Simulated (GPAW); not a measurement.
A run of GPAW 26.7.0 is set up as follows.

Contents of run.py:

```python
from ase.filters import FrechetCellFilter
from ase.io import read, write
from ase.optimize import BFGS
from gpaw import GPAW, PW

atoms = read('POSCAR')

calc = GPAW(mode=PW(600),
            xc='revPBE',
            kpts={'size': (11, 11, 11), 'gamma': True},
            occupations={'name': 'fermi-dirac', 'width': 0.05},
            nbands=15,
            convergence={'density': 1e-05, 'forces': 0.0001},
            maxiter=150,
            txt='gpaw.txt')
atoms.calc = calc
opt = BFGS(FrechetCellFilter(atoms), trajectory='relax.traj', logfile='-')
done = opt.run(fmax=0.02, steps=60)
calc.write('gs.gpw')
write('result.traj', atoms)
print('Converged:', done)
print('Cell:', atoms.cell.cellpar().round(4))
print('Volume:', round(atoms.get_volume(), 4))
print(atoms.get_scaled_positions().round(5))
```

File POSCAR:

```
Ta
1.0
   -1.6512800000      1.6512800000      1.6512800000
    1.6512800000     -1.6512800000      1.6512800000
    1.6512800000      1.6512800000     -1.6512800000
Ta
1
Direct
    0.0000000000      0.0000000000      0.0000000000
```

Potentials or basis: the program's PAW data sets (release 1.2.1) made for this functional, pw.

Command:

```sh
$ OMP_NUM_THREADS=1 python run.py
```

Task: Predict the relaxed cell.

Result: a = 2.887 Å, b = 2.887 Å, c = 2.887 Å, α = 109.47°, β = 109.47°, γ = 109.47°.

Task: What does it give for the relaxed volume?

Result: 18.52 Å³/atom.

Task: Predict the band gap on the k mesh.

Result: None (metal or under the smearing width).

Task: Predict the space group after relaxing (to 0.05 Å).

Result: Im-3m (No. 229).

Step by step:
```csv
step,energy change (eV),largest force (eV/Å),pressure (GPa),volume (Å³)
1,0.0000,0.0000,5.56,18.01
2,-0.0080,0.0000,0.25,18.50
3,-0.0080,0.0000,0.01,18.52
```

Caveat: the real-space grid changes only in steps as the cell moves. revPBE gives volumes clearly too large for solids.

Timing: the revPBE cell relaxation behind this took 50 s on one thread of Arm Neoverse N1. The host was shared with other jobs.
